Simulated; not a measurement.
# NaGdS2 (R-3m): further runs, part 2 of 3

Earlier steps stand in the parts before.

### 3 Band structure, PBEsol, collinear spin, ferromagnetic start

input.yaml

```yaml
crystal:
  lattice:
    - [2.0069, 1.1586842552, 6.626]
    - [-2.0069, 1.1586842552, 6.626]
    - [0.0, -2.3173685105, 6.626]
  atoms:
    - { symbol: Gd, position: [0.5, 0.5, 0.5], spin: 7.0 }
    - { symbol: S, position: [0.75668, 0.75668, 0.75668] }
    - { symbol: S, position: [0.24332, 0.24332, 0.24332] }
    - { symbol: Na, position: [0.0, 0.0, 0.0] }
hamiltonian:
  xc: pbesol
  pseudopotentials: { kind: paw }
magnetization:
  spin_polarized: true
kpoints:
  mp_grid: { grid: [8, 8, 8] }
  band_path:
    path:
      - [[0.0, 0.0, 0.0], [0.5, 0.0, 0.0], [0.5, 0.1870528577, -0.1870528577]]
      - [[0.8129471423, 0.5, 0.1870528577], [0.5, 0.5, 0.5], [0.0, 0.0, 0.0], [0.3435264288, 0.0, -0.3435264288]]
      - [[0.6564735712, 0.3435264288, 0.0], [0.5, 0.5, 0.0], [0.6564735712, 0.6564735712, 0.1870528577], [0.5, 0.5, 0.5]]
      - [[0.5, 0.0, 0.0], [0.8129471423, 0.3435264288, 0.3435264288]]
    npoints: 14
scf:
  occupations: { method: fermi_dirac, width: 0.05 }
  n_extra_bands: 10
output:
  forces: true
  stress: true
  eigenvalues: true
  fatbands: false
```

Potentials or basis: built-in PAW.

The run is started by

```bash
> dft run input.yaml --threads 2 --pin off --max-ram 5632MiB --backend cpu --events-out ev --progress --plain --runs-dir out
```

Wall time 43 s (2 threads of Intel Xeon at 2.50GHz (Skylake/Cascade Lake), shared host); peak memory 0.61 GiB.

Results (log left out):

| Item | Value |
| --- | --- |
| Free energy | -12481.0953 eV |
| Pressure | -1.6 GPa |
| Largest force | 0.197 eV/Å |
| Band gap on the k mesh | 1.73 eV, indirect (least direct gap 1.75 eV) |
| Band gap along the path | 1.73 eV, indirect (least direct gap 1.75 eV) |
| Net moment | 7.00 μB per cell |
| Absolute moment | 7.04 μB per cell |
| Site moments | Gd +6.89; S -0.00; Na -0.00 μB |

Forces on the atoms (eV/Å):
```
Gd   0.000  0.000  0.000
S    0.000  0.000  0.197
S    0.000  0.000 -0.197
Na   0.000  0.000  0.000
```

Stress tensor (GPa, compression positive):
```
-1.67  0.00  0.00
 0.00 -1.67  0.00
 0.00  0.00 -1.51
```

Levels at the corners of the path, in eV from the valence-band top:
Spin up:
```tsv
point	band 20	band 21	band 22	band 23	band 24	band 25	band 26	band 27
Γ	-1.86	-0.09	0.00	0.00	3.14	3.14	3.62	3.70
L	-2.06	-1.78	-1.09	-0.66	2.38	4.97	5.10	6.01
B1	-2.20	-1.75	-1.34	-0.98	3.44	3.91	4.50	5.68
B	-2.20	-1.75	-1.34	-0.98	3.44	3.91	4.50	5.68
Z	-1.81	-1.41	-0.12	-0.12	3.18	3.18	3.33	5.38
Γ	-1.86	-0.09	0.00	0.00	3.14	3.14	3.62	3.70
X	-2.32	-1.69	-1.40	-1.02	3.48	4.18	4.24	5.61
Q	-2.32	-1.69	-1.40	-1.02	3.48	4.18	4.24	5.61
F	-1.68	-1.46	-0.81	-0.80	1.88	4.94	5.09	5.12
P1	-1.70	-1.49	-0.86	-0.77	1.98	4.83	5.10	5.31
Z	-1.81	-1.41	-0.12	-0.12	3.18	3.18	3.33	5.38
L	-2.06	-1.78	-1.09	-0.66	2.38	4.97	5.10	6.01
P	-1.70	-1.49	-0.86	-0.77	1.98	4.83	5.10	5.31
```
Spin down:
| point | band 13 | band 14 | band 15 | band 16 | band 17 | band 18 | band 19 | band 20 |
| --- | --- | --- | --- | --- | --- | --- | --- | --- |
| Γ | -1.71 | -0.54 | -0.41 | -0.41 | 1.75 | 1.84 | 1.84 | 1.94 |
| L | -1.96 | -1.65 | -1.14 | -0.81 | 1.78 | 1.78 | 1.82 | 1.85 |
| B1 | -2.11 | -1.70 | -1.30 | -0.95 | 1.78 | 1.78 | 1.79 | 1.83 |
| B | -2.11 | -1.70 | -1.30 | -0.95 | 1.78 | 1.78 | 1.79 | 1.83 |
| Z | -1.65 | -1.65 | -0.51 | -0.51 | 1.73 | 1.84 | 1.84 | 1.94 |
| Γ | -1.71 | -0.54 | -0.41 | -0.41 | 1.75 | 1.84 | 1.84 | 1.94 |
| X | -2.19 | -1.65 | -1.36 | -0.98 | 1.77 | 1.78 | 1.79 | 1.83 |
| Q | -2.19 | -1.65 | -1.36 | -0.98 | 1.77 | 1.78 | 1.79 | 1.83 |
| F | -1.54 | -1.34 | -1.00 | -0.95 | 1.76 | 1.78 | 1.83 | 1.86 |
| P1 | -1.57 | -1.38 | -1.03 | -0.92 | 1.76 | 1.78 | 1.82 | 1.86 |
| Z | -1.65 | -1.65 | -0.51 | -0.51 | 1.73 | 1.84 | 1.84 | 1.94 |
| L | -1.96 | -1.65 | -1.14 | -0.81 | 1.78 | 1.78 | 1.82 | 1.85 |
| P | -1.57 | -1.38 | -1.03 | -0.92 | 1.76 | 1.78 | 1.82 | 1.86 |

Caveat: spin-orbit coupling is left out, which moves the levels of the heavy elements; a cell with one magnetic atom can't hold antiferromagnetic order, which such compounds often take; without U or exact exchange the f levels are misplaced, which can shift volumes; the PAW data sets come from PBE, with cores solved anew for the run's functional, which leaves a small shift of forces and pressure.

### 4 Band structure, r2SCAN, collinear spin, ferromagnetic start

Edit input.yaml of step 3 so:

```diff
@@ -11,3 +11,3 @@
 hamiltonian:
-  xc: pbesol
+  xc: r2scan
   pseudopotentials: { kind: paw }
```

Potentials or basis: built-in PAW.

The run is started by

```bash
> dft run input.yaml --threads 2 --pin off --max-ram 5632MiB --backend cpu --events-out ev --progress --plain --runs-dir out
```

Log:

```text
Warning: RAYON_NUM_THREADS=2 ignored (pool sized by the plan → 2); use --threads N
basis.fft_grid_basis auto: the FFT boxes are laid along the combinations [[1, 0, -1], [0, 1, -1], [0, 0, 1]] of the cell's own vectors, 4.014, 4.014 and 7.020 Å long. The dense box has 30×30×54 points. Along the cell's own vectors, as sized, it would have 54×54×54, 3.24 times as many. Of the 12 symmetry operations that the crystal satisfies within crystal.symmetry.tolerance (time reversal apart; of a slab, those that keep its plane) the dense box along the cell's own vectors carries 12, and the one as laid loses 8 of those. basis.fft_grid_basis: typed keeps the cell's own vectors: state it where this run's energies or levels are differenced outside the engine with another run's, or held beside a run that keeps those vectors.
scf.n_extra_bands = 10 over 20 filled bands (N_el = 39.0): the run solves 30 bands
Engine: dft, x86_64-unknown-linux-gnu
Pseudopotentials: kind: paw
Pseudopotential: Gd, paw, valence charge 18, recommended cutoff 500 eV (meta_gga), Gd.paw
Pseudopotential: S, paw, valence charge 6, recommended cutoff 500 eV (meta_gga), S.paw
Pseudopotential: Na, paw, valence charge 9, recommended cutoff 500 eV (meta_gga), Na.paw
Functional definition: r2SCAN
  parameter k0 = 0.174
  parameter k1 = 0.065
  parameter a1 = 4.9479
  exchange = r2scan_x(k0 = k0, k1 = k1, a1 = a1)
[... 61 lines left out ...]
  E_paw        = -7955.169733  (= ΣΔE_a)
  E_vpaw       = -158.565109  (= ΣTr[D̂ρ^β])
  E_aug_tail   = 0.000002  (compensation charges beyond the density's cutoff)
  E_vtau       = 28.955931  (kinetic-family band-sum trace: ∫τ·v_τ [+ j·A + Jᵃ·Aᵃ] dr)
  E_ewald      = -3024.124424
  E_core_change = 0.093524  (= ΣΔE_core)
  E_smearing   = -0.000000  (= −TS)
  E_closure    = -0.000000  (closes the sum)
  Σ components = -12654.878135   (vs F -12654.878135, Δ=0.00e0)
--- Forces (eV/Å), atoms counted from 1 ---
  atom   1  Gd    -0.00000000     0.00000000     0.00000000
  atom   2  S      0.00000000     0.00000000    -0.02916005
  atom   3  S      0.00000000    -0.00000000     0.02916005
  atom   4  Na     0.00000000     0.00000000     0.00000000
  max |Σ_I F_I| component: 2.63e-31 eV/Å
--- Stress (GPa, compression-positive) ---
        0.322107       0.000000       0.000000
        0.000000       0.322107       0.000000
        0.000000       0.000000       0.123160
  P = ⅓ Tr σ = 0.2558 GPa (2.558 kbar)
--- Band table (eV; the first three rows and the last of 130) ---
  k-point 0 ↑: bands = ["-46.4140", "-39.2042", "-16.8344", "-16.8246", "-16.8246", "-16.0231", "-15.8460", "-15.8460", "-5.7578", "-4.7960", "2.3386", "2.3386", "2.3629", "2.4137", "2.4324", "2.4324", "2.4706", "2.8956", "4.4360", "4.4360", "6.2370", "6.3181", "6.3181", "9.8374", "9.8374", "10.3863", "10.9123", "12.2434", "12.3318", "12.3318"]
  k-point 1 ↑: bands = ["-46.4139", "-39.2026", "-16.8335", "-16.8269", "-16.8251", "-16.0135", "-15.8858", "-15.8539", "-5.6385", "-4.8316", "2.3383", "2.3466", "2.3715", "2.4139", "2.4159", "2.4313", "2.4583", "3.0987", "4.2748", "4.4955", "5.6715", "6.1167", "6.2365", "9.7546", "10.1808", "10.5311", "11.4209", "11.9029", "12.3130", "13.3344"]
  k-point 2 ↑: bands = ["-46.4138", "-39.1987", "-16.8324", "-16.8312", "-16.8263", "-15.9946", "-15.9753", "-15.8729", "-5.3593", "-4.8956", "2.3453", "2.3653", "2.3817", "2.4029", "2.4226", "2.4295", "2.4342", "3.5153", "4.1306", "4.5423", "4.5851", "5.7896", "5.9384", "9.4692", "10.8804", "10.9670", "11.7460", "12.4252", "13.0969", "13.7852"]
  k-point 64 ↓: bands = ["-46.4148", "-35.5580", "-16.8338", "-16.8256", "-16.8256", "-13.5513", "-13.2710", "-13.2710", "-5.5679", "-4.9042", "3.8979", "4.5984", "4.6601", "4.6601", "5.8749", "5.8749", "9.3506", "9.5081", "9.5081", "9.6323", "9.7331", "9.8117", "9.8117", "10.7187", "10.7187", "10.8242", "12.7638", "13.1330", "13.1330", "13.2984"]
```

It took 1.7 min on 2 threads of Intel Xeon at 2.50GHz (Skylake/Cascade Lake), shared host; peak memory 0.85 GiB.

Results:

```
Free energy             : -12654.8781 eV
Pressure                : 0.3 GPa
Largest force           : 0.029 eV/Å
Band gap on the k mesh  : 2.31 eV, indirect (least direct gap 3.06 eV)
Band gap along the path : 2.31 eV, indirect (least direct gap 3.06 eV)
Net moment              : 7.00 μB per cell
Absolute moment         : 7.15 μB per cell
Site moments            : Gd +6.97; S -0.03; Na -0.00 μB
```

Forces on the atoms (eV/Å):
```
Gd   0.000  0.000  0.000
S    0.000  0.000 -0.029
S    0.000  0.000  0.029
Na   0.000  0.000  0.000
```

Stress tensor (GPa, compression positive):
```
0.32 0.00 0.00
0.00 0.32 0.00
0.00 0.00 0.12
```

Levels at the corners of the path, in eV from the valence-band top:
Spin up:
```
point  band 21  band 22  band 23  band 24  band 25  band 26
    Γ    -0.08     0.00     0.00     3.52     3.52     4.07
    L    -1.80    -1.09    -0.68     2.80     5.39     5.46
   B1    -1.75    -1.34    -0.98     3.87     4.35     4.92
    B    -1.75    -1.34    -0.98     3.87     4.35     4.92
    Z    -1.38    -0.12    -0.12     3.56     3.56     3.85
    Γ    -0.08     0.00     0.00     3.52     3.52     4.07
    X    -1.68    -1.41    -1.02     3.91     4.61     4.67
    Q    -1.68    -1.41    -1.02     3.91     4.61     4.67
    F    -1.44    -0.82    -0.82     2.31     5.41     5.48
   P1    -1.47    -0.87    -0.79     2.40     5.30     5.46
    Z    -1.38    -0.12    -0.12     3.56     3.56     3.85
    L    -1.80    -1.09    -0.68     2.80     5.39     5.46
    P    -1.47    -0.87    -0.79     2.40     5.30     5.46
```
Spin down:
```csv
point,band 12,band 13,band 14,band 15,band 16,band 17,band 18,band 19,band 20,band 21
Γ,-1.72,-1.72,-0.46,-0.34,-0.34,3.06,3.19,3.19,3.31,3.51
L,-2.05,-1.94,-1.66,-1.11,-0.79,3.10,3.12,3.16,3.20,3.22
B1,-2.41,-2.09,-1.69,-1.29,-0.94,3.05,3.07,3.11,3.17,3.22
B,-2.41,-2.09,-1.69,-1.29,-0.94,3.05,3.07,3.11,3.17,3.22
Z,-1.72,-1.66,-1.66,-0.44,-0.44,3.03,3.19,3.19,3.31,3.42
Γ,-1.72,-1.72,-0.46,-0.34,-0.34,3.06,3.19,3.19,3.31,3.51
X,-2.32,-2.17,-1.63,-1.35,-0.97,3.05,3.09,3.10,3.16,3.22
Q,-2.32,-2.17,-1.63,-1.35,-0.97,3.05,3.09,3.10,3.16,3.22
F,-2.15,-1.56,-1.34,-0.97,-0.92,2.84,3.07,3.11,3.16,3.21
P1,-2.22,-1.58,-1.37,-1.00,-0.89,2.92,3.09,3.12,3.17,3.22
Z,-1.72,-1.66,-1.66,-0.44,-0.44,3.03,3.19,3.19,3.31,3.42
L,-2.05,-1.94,-1.66,-1.11,-0.79,3.10,3.12,3.16,3.20,3.22
P,-2.22,-1.58,-1.37,-1.00,-0.89,2.92,3.09,3.12,3.17,3.22
```

Caveat: the magnetic or orbital state may not be the lowest; spin-orbit coupling is left out, which moves the levels of the heavy elements; a cell with one magnetic atom can't hold antiferromagnetic order, which such compounds often take; without U or exact exchange the f levels are misplaced, which can shift volumes; the PAW data sets come from PBE, with cores solved anew for the run's functional, which leaves a small shift of forces and pressure.

### 5 Single point, LDA, collinear spin, ferromagnetic start, 21.73 Å³/atom (volume scaled by 0.94)

input.yaml

```yaml
crystal:
  lattice:
    - [1.9659313616, 1.1350310008, 6.4907375563]
    - [-1.9659313616, 1.1350310008, 6.4907375563]
    - [0.0, -2.2700620017, 6.4907375563]
  atoms:
    - { symbol: Gd, position: [0.5, 0.5, 0.5], spin: 7.0 }
    - { symbol: S, position: [0.75668, 0.75668, 0.75668] }
    - { symbol: S, position: [0.24332, 0.24332, 0.24332] }
    - { symbol: Na, position: [0.0, 0.0, 0.0] }
hamiltonian:
  xc: lda
  pseudopotentials: { kind: paw }
magnetization:
  spin_polarized: true
kpoints:
  mp_grid: { grid: [8, 8, 8] }
scf:
  occupations: { method: fermi_dirac, width: 0.05 }
output:
  forces: true
  stress: true
  eigenvalues: true
```

The run is started by

```bash
> dft run input.yaml --threads 2 --pin off --max-ram 5632MiB --backend cpu --events-out ev --progress --plain --runs-dir out
```

Run time: 29 s. Hardware: 2 threads of Intel Xeon at 2.50GHz (Skylake/Cascade Lake), shared host; peak memory 0.57 GiB.

The run converged. Its results:

| Quantity | Value |
| --- | --- |
| Free energy | -12340.0628 eV |
| Pressure | 0.1 GPa |
| Largest force | 0.085 eV/Å |
| Band gap on the k mesh | 1.67 eV, indirect (least direct gap 1.70 eV) |
| Net moment | 7.00 μB per cell |
| Absolute moment | 7.03 μB per cell |
| Site moments | Gd +6.87; S +0.00; Na -0.00 μB |

Caveat: spin-orbit coupling is left out, which moves the levels of the heavy elements; a cell with one magnetic atom can't hold antiferromagnetic order, which such compounds often take; without U or exact exchange the f levels are misplaced, which can shift volumes; the PAW data sets come from PBE, with cores solved anew for the run's functional, which leaves a small shift of forces and pressure.

### 6 Single point, LDA, collinear spin, ferromagnetic start, 22.19 Å³/atom (volume scaled by 0.96)

Edit input.yaml of step 5 so:

```diff
@@ -2,5 +2,5 @@
   lattice:
-    - [1.9659313616, 1.1350310008, 6.4907375563]
-    - [-1.9659313616, 1.1350310008, 6.4907375563]
-    - [0.0, -2.2700620017, 6.4907375563]
+    - [1.9797764048, 1.1430244402, 6.5364484818]
+    - [-1.9797764048, 1.1430244402, 6.5364484818]
+    - [0.0, -2.2860488805, 6.5364484818]
   atoms:
```

Potentials or basis: built-in PAW.

The run is started by

```bash
> dft run input.yaml --threads 2 --pin off --max-ram 5632MiB --backend cpu --events-out ev --progress --plain --runs-dir out
```

It took 27 s on 2 threads of Intel Xeon at 2.50GHz (Skylake/Cascade Lake), shared host; peak memory 0.58 GiB.

Results (log left out):

- Free energy: -12340.0559 eV
- Pressure: -1.3 GPa
- Largest force: 0.046 eV/Å
- Band gap on the k mesh: 1.65 eV, indirect (least direct gap 1.67 eV)
- Net moment: 7.00 μB per cell
- Absolute moment: 7.03 μB per cell
- Site moments: Gd +6.87; S +0.00; Na -0.00 μB

Caveat: spin-orbit coupling is left out, which moves the levels of the heavy elements; a cell with one magnetic atom can't hold antiferromagnetic order, which such compounds often take; without U or exact exchange the f levels are misplaced, which can shift volumes; the PAW data sets come from PBE, with cores solved anew for the run's functional, which leaves a small shift of forces and pressure.

(Part 2 of 3 ends here.)
